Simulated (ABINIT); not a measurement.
Crystal: PbO (Litharge).

```
Pb O
1.0
     3.99000    0.00000    0.00000
     0.00000    3.99000    0.00000
     0.00000    0.00000    5.01000
Pb O
2 2
Direct
  0.50000 0.00000 0.76000
  0.00000 0.50000 0.24000
  0.50000 0.50000 0.00000
  0.00000 0.00000 0.00000
```

Base run:

| Property | Result |
| --- | --- |
| Program | ABINIT 10.8.3 (patched build) |
| Functional | PBEsol |
| Potentials or basis | JTH PAW PBE v2.0 sp |
| Cutoff | 626 eV |
| k mesh | 7 × 7 × 6 |
| Occupations | fermi-dirac, width 0.05 eV |
| Spin | no spin polarisation |

Its results: band gap on the k mesh 1.31 eV, indirect (least direct gap 2.18 eV); pressure 1.4 GPa; largest force 0.032 eV/Å.

Problem. The run is repeated on the same cell with these changes: functional from PBEsol to PBE. What comes out?

Solution. Band gap on the k mesh 1.37 eV, indirect (least direct gap 2.23 eV); pressure 5.1 GPa; largest force 0.314 eV/Å.

PBE binds less tightly than PBEsol, so the same cell stands under more pressure.

Caveats: spin-orbit coupling is left out, which as a rule narrows the gap of such compounds by several tenths of an eV; this set keeps more shells in the core, which shifts pressures and gaps; the mesh misses the band edges, which the band path finds closer together; the PAW data sets were made with another functional, which shifts forces and pressure a little (some runs).

Wall-clock times with 4 atoms in the input: PBEsol band structure, 3.4 min; PBE band structure, 4 min. They ran on one thread of Intel Xeon at 2.7 GHz. Launch command: `abinit run.abi > log 2>&1`. Each time covers all that its run computed. The hosts were shared, so the times are rough.
